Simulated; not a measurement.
# HgPd: energy and pressure over a range of volumes, part 2 of 2

Aim: scale the cell of HgPd up and down at fixed shape and fractional positions, and get the equilibrium volume and bulk modulus with LAPW, PAW and all-electron datasets made for the crystal.

DFT r²SCAN; a Materials Project cell. «Crystal datasets» are all-electron PAW datasets made for this crystal. Earlier steps stand in the parts before.

### 10 Volume × 1.06, PAW

The input, input.yaml:

```yaml
crystal:
  lattice:
    - [3.1214344395, 0.0, 0.0]
    - [0.0, 3.1214344395, 0.0]
    - [0.0, 0.0, 3.84880422]
  atoms:
    - { symbol: Hg, position: [0.0, 0.0, 0.0] }
    - { symbol: Pd, position: [0.5, 0.5, 0.5] }
kpoints:
  mp_grid: { grid: [12, 12, 10] }
scf:
  occupations: { method: fermi_dirac, width: 0.08 }
hamiltonian:
  xc: r2scan
  pseudopotentials: { kind: paw }
output:
  forces: true
  stress: true
  eigenvalues: true
  efg: { contact_densities: true }
```

Launch:

```sh
$ dft run input.yaml --threads 1 --pin off --max-ram 2048MiB --backend cpu --events-out ev --progress --plain --runs-dir out
```

The log of the run (excerpt; [...] marks lines left out):

```text
Pd, Hg: output.efg is read without spin–orbit coupling, which moves field gradients at and beside such atoms by some per cent and up to a factor of two; PAW files take it under magnetization.noncollinear and magnetization.spin_orbit
[...]
Pseudopotentials: kind: paw
Pseudopotential: Hg, paw, valence charge 20, recommended cutoff 500 eV (meta_gga)
Pseudopotential: Pd, paw, valence charge 18, recommended cutoff 500 eV (meta_gga)
Functional definition: r2SCAN
[...]
Crystal: 2 atoms, lattice volume = 37.500 Å³
Basis set: ecut = 500 eV, 947 PW (Γ), exchange–correlation on 96×96×120 points (64 copies of the dense FFT grid, shifted against one another)
Bands: 23, of which v1, the nominal top of the filled ones, is band 19 counted from 1 (18 counted from 0)
Symmetry: 16 space group operations
Space group: P4/mmm (ITA 123), of the structure as read, at distance tolerance 3.3e-5 Å
[...]
Free energy (F): -20813.964832 eV
[...]
E sigma→0 (E₀):  -20813.958592 eV
Entropy (-TS):   -0.012480 eV (-6.240 meV/atom)
Fermi energy:    17.257065 eV
[...]
--- Forces (eV/Å), atoms counted from 1 ---
  atom   1  Hg     0.00000000     0.00000000     0.00000000
  atom   2  Pd     0.00000000    -0.00000000    -0.00000000
[...]
--- Stress (GPa, compression-positive) ---
       -7.248724      -0.000000      -0.000000
       -0.000000      -7.248724      -0.000000
       -0.000000      -0.000000      -7.451320
  P = ⅓ Tr σ = -7.3163 GPa (-73.163 kbar)
--- PAW observables at the nuclei: V_zz in 10²¹ V/m², potentials from the cell's mean, atoms counted from 1 ---
  atom   1  Hg V_zz =    -8.872114   η = 0.0000   by run symmetry: allowed
            electrostatic potential = -16797.616847 V   contact ρ = 14123167.274336 e/Å³
  atom   2  Pd V_zz =    +2.527470   η = 0.0000   by run symmetry: allowed
            electrostatic potential = -7253.867246 V   contact ρ = 865032.158892 e/Å³
--- Band table (eV; the first three rows and the last of 168) ---
[... band rows left out ...]
[...]
```

Wall time 11 s (1 thread of Intel Xeon 6975P-C (Granite Rapids), shared host).

In short: pressure -7.32 GPa; no gap; Vzz Hg1 -8.87 (η = 0.00), Pd2 2.53 (η = 0.00) (10²¹ V/m²).

### 11 Volume × 1.06, crystal datasets

input.yaml: that of step 10 with these lines changed.

```diff
@@ -14,3 +14,3 @@
   xc: r2scan
-  pseudopotentials: { kind: paw }
+  pseudopotentials: { kind: all_electron, datasets: crystal }
 output:
```

Launch:

```sh
$ dft run input.yaml --threads 1 --pin off --max-ram 2048MiB --backend cpu --events-out ev --progress --plain --runs-dir out
```

The log of the run (excerpt; [...] marks lines left out):

```text
[...]
Pd, Hg: output.efg is read without spin–orbit coupling, which moves field gradients at and beside such atoms by some per cent and up to a factor of two; PAW files take it under magnetization.noncollinear and magnetization.spin_orbit
[...]
[... 1 set-up line as earlier in the session ...]
Pseudopotential: Hg, paw, valence charge 20, recommended cutoff 260 eV (normal), Koelling and Harmon's equation, gaussian nucleus
Pseudopotential: Pd, paw, valence charge 18, recommended cutoff 260 eV (normal), Koelling and Harmon's equation, gaussian nucleus
[... 1 set-up line as earlier in the session ...]
[...]
Crystal: 2 atoms, lattice volume = 37.500 Å³
Basis set: ecut = 260 eV, 355 PW (Γ), exchange–correlation on 72×72×81 points (27 copies of the dense FFT grid, shifted against one another)
Bands: 23, of which v1, the nominal top of the filled ones, is band 19 counted from 1 (18 counted from 0)
[...]
Fermi energy:    19.887439 eV
[...]
  The terms above E_closure are by the made datasets' own strengths, without shells solved beside the bands.
--- Forces (eV/Å), atoms counted from 1 ---
  atom   1  Hg    -0.00000000     0.00000000     0.00000000
  atom   2  Pd    -0.00000000     0.00000000     0.00000000
[...]
--- Stress (GPa, compression-positive) ---
       -7.198872      -0.000000      -0.000000
       -0.000000      -7.198872      -0.000000
       -0.000000      -0.000000      -7.396877
  P = ⅓ Tr σ = -7.2649 GPa (-72.649 kbar)
--- PAW observables at the nuclei: V_zz in 10²¹ V/m², potentials from the cell's mean, atoms counted from 1 ---
  atom   1  Hg V_zz =    -8.852608   η = 0.0000   by run symmetry: allowed
            electrostatic potential = -16797.484053 V   contact ρ = 14090749.508667 e/Å³
  atom   2  Pd V_zz =    +2.611913   η = 0.0000   by run symmetry: allowed
            electrostatic potential = -7254.755847 V   contact ρ = 864216.098550 e/Å³
--- Band table (eV; the first three rows and the last of 168) ---
[... band rows left out ...]
[...]
```

Run time: 41 s. Hardware: 1 thread of Intel Xeon 6975P-C (Granite Rapids), shared host.

This run gives: pressure -7.26 GPa; no gap; Vzz Hg1 -8.85 (η = 0.00), Pd2 2.61 (η = 0.00) (10²¹ V/m²).

### 12 The equation of state

The rows at scale 1 come from earlier runs of the unscaled cell with the same settings.

```
          method  volume (Å³/atom)  F above the lowest (meV/atom)  pressure (GPa)  Vzz Hg1 (10²¹ V/m²)  Vzz Pd2 (10²¹ V/m²)
            LAPW            16.636                           17.9            7.46                    –                    –
            LAPW            17.158                            1.7            2.61                    –                    –
            LAPW            17.689                            0.0           -1.42                    –                    –
            LAPW            18.219                           10.3           -4.67                    –                    –
            LAPW            18.750                           30.3           -7.30                    –                    –
             PAW            16.636                           17.6            7.42               -10.10                 3.27
             PAW            17.158                            1.6            2.57                -9.85                 3.07
             PAW            17.689                            0.0           -1.44                -9.54                 2.87
             PAW            18.219                           10.3           -4.69                -9.19                 2.70
             PAW            18.750                           30.4           -7.32                -8.87                 2.53
crystal datasets            16.636                              –            7.48               -10.09                 3.34
crystal datasets            17.689                              –           -1.39                -9.51                 2.94
crystal datasets            18.750                              –           -7.26                -8.85                 2.61
```

### 13 Summary of results

The summary covers parts 1 to 2.

| quantity | value |
| --- | --- |
| equilibrium volume (LAPW) | 17.489 Å³/atom |
| bulk modulus (LAPW) | 129 GPa |
| its pressure derivative (LAPW) | 5.9 |
| equilibrium volume (PAW) | 17.485 Å³/atom |
| bulk modulus (PAW) | 129 GPa |
| its pressure derivative (PAW) | 5.9 |

In words: By LAPW, the pressure vanishes at 17.49 Å³/atom (-1.1 % from the starting cell) and the bulk modulus there is 129 GPa (Birch-Murnaghan, third order). Shape and positions are held, so a fully relaxed modulus can be lower. PAW's volume lies -0.02 % and its modulus less than 0.1 % from LAPW's. No thermal or zero-point expansion is included. Spin-orbit coupling is left out, though the cell holds Hg; in elements this heavy it can shift bands and gaps by tenths of an eV.
